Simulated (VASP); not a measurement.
CaNi2:

```xyz
6
Lattice="0.0000 3.5627 3.5627 3.5627 0.0000 3.5627 3.5627 3.5627 0.0000" Properties=species:S:1:pos:R:3 pbc="T T T"
Ni    2.6720    2.6720    0.8907
Ni    2.6720    0.8907    2.6720
Ni    0.8907    2.6720    2.6720
Ni    0.8907    0.8907    0.8907
Ca    5.3440    5.3440    5.3440
Ca    3.5627    3.5627    3.5627
```

The cell is a database's computed one.

- Program: VASP 6.6.1
- Task: relaxation of cell and atoms
- Functional: PBE
- Potentials or basis: VASP PAW PBE potentials, release 54 (Ni, Ca_sv)
- Cutoff: 600 eV
- k mesh: 7 × 7 × 7
- Occupations: fermi-dirac, width 0.05 eV
- Spin: collinear spin, ferromagnetic start
- Starting moments: [1.0, 1.0, 1.0, 1.0, 0.0, 0.0] μB

At the start: pressure 3.2 GPa; volume 15.07 Å³/atom.

How do energy, volume and symmetry change on relaxing?

Over 3 steps the energy falls by 4.9 meV/atom and the volume is 15.60 Å³/atom (+3.5 %); space group Fd-3m (No. 227, to 0.05 Å); moment 0.00 μB per cell.

The path:
```tsv
step	energy change (eV)	largest force (eV/Å)	pressure (GPa)	volume (Å³)
1	0.0000	0.0000	3.19	90.44
2	-0.0265	0.0000	-0.54	94.43
3	-0.0292	0.0000	-0.18	93.57
```

Final structure:
```
Ni Ca
1.0
     0.00000    3.60333    3.60333
     3.60333    0.00000    3.60333
     3.60333    3.60333    0.00000
Ni Ca
4 2
Direct
  0.12500 0.12500 0.62500
  0.12500 0.62500 0.12500
  0.62500 0.12500 0.12500
  0.12500 0.12500 0.12500
  0.75000 0.75000 0.75000
  0.50000 0.50000 0.50000
```

The PBE cell relaxation behind this (6 atoms in its input) needed 13 min (wall time) on one MPI rank of Intel Xeon Platinum 8488C (Sapphire Rapids). Launch command: `mpirun -np 1 vasp_std > vasp.out`. The host was shared with other jobs.
